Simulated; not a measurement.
Predict the output of the script below (unnamed code's Python interface).

`zrn.extxyz`
```text
4
Lattice="3.18724614 0.0 0.0 -1.59362307 2.76023613 0.0 0.0 0.0 5.49017149" Properties=species:S:1:pos:R:3 pbc="T T T"
Zr   -0.00000002    1.84015743    1.37254287
Zr    1.59362309    0.92007870    4.11762862
N     0.00000000    0.00000000    0.00000000
N     0.00000000    0.00000000    2.74508574
```

The script, `zrn_ecut.py`:
```python
# -*- coding: utf-8 -*-
'''Cutoff test for ZrN.'''

import csv

import dft as az


def main():
    zrn = az.Crystal.from_extxyz('zrn.extxyz')

    base = (
        zrn.calculation()
        .kpoints(spacing=0.32)
        .functional('pbesol')
        .occupations(az.OccupationsMethod.FERMI_DIRAC, width=0.15)
    )

    rows = []
    for value in [250, 325, 400, 475, 550]:
        report = base.basis(value).run(threads=1).report
        rows.append((value, report['free_energy_ev'] / len(report['lattice']['sites']), report['n_iterations'], report['n_pw']))

    with open('ecut.csv', 'w', newline='') as handle:
        writer = csv.writer(handle)
        writer.writerow(['cutoff (eV)', 'F/atom (eV)', 'iterations', 'plane waves'])
        writer.writerows([round(v, 5) if isinstance(v, float) else v for v in row] for row in rows)

    # differences from the last row
    for row in rows[:-1]:
        shift = 1000 * (row[1] - rows[-1][1])
        print(f'{row[0]}: {shift:+.2f} meV/atom' + ('  (within 2 meV)' if abs(shift) < 2 else ''))


if __name__ == '__main__':
    main()
```

```console
$ python zrn_ecut.py
DeckWarning: basis.ecutwfc = 250 eV is below the records' recommended 420 eV, and the density's cutoff is lower with it unless basis.ecutrho_ratio is high enough to keep the records' density cutoff: compare with a run at a higher cutoff
DeckWarning: basis.ecutwfc = 325 eV is below the records' recommended 420 eV, and the density's cutoff is lower with it unless basis.ecutrho_ratio is high enough to keep the records' density cutoff: compare with a run at a higher cutoff
DeckWarning: basis.ecutwfc = 400 eV is below the records' recommended 420 eV, and the density's cutoff is lower with it unless basis.ecutrho_ratio is high enough to keep the records' density cutoff: compare with a run at a higher cutoff
250: +658.44 meV/atom
325: +69.92 meV/atom
400: +5.56 meV/atom
475: +0.18 meV/atom  (within 2 meV)
```
(Warnings from the package without file and line.)

It writes `ecut.csv`:
```csv
cutoff (eV),F/atom (eV),iterations,plane waves
250,-2254.78765,7,405
325,-2255.37617,6,665
400,-2255.44053,6,893
475,-2255.44591,6,1135
550,-2255.44609,6,1377
```

From 475 eV on it stays within 2 meV an atom of the value at 550 eV; the first row (250 eV) is off by 658.4 meV and the last but one by 0.18 meV. The energy falls steadily, as expected when plane waves are added.

Caveats:
- The run is spin-unpolarised.
- For a metal this k-point mesh is coarse: on a finer one energies can move by several to tens of meV an atom and pressures by half a GPa or more, differences at one mesh by less.
- The smearing is wide enough that free energy and stress hold a thermal part of the electrons.
- This cell is a computed structure, which may not be the phase found in nature.
- Shifts are counted from the last row, which is itself no proven limit.
- Timing: 7.2 s on 1 thread of Arm Neoverse V1, on a shared host, peak memory 0.39 GiB.
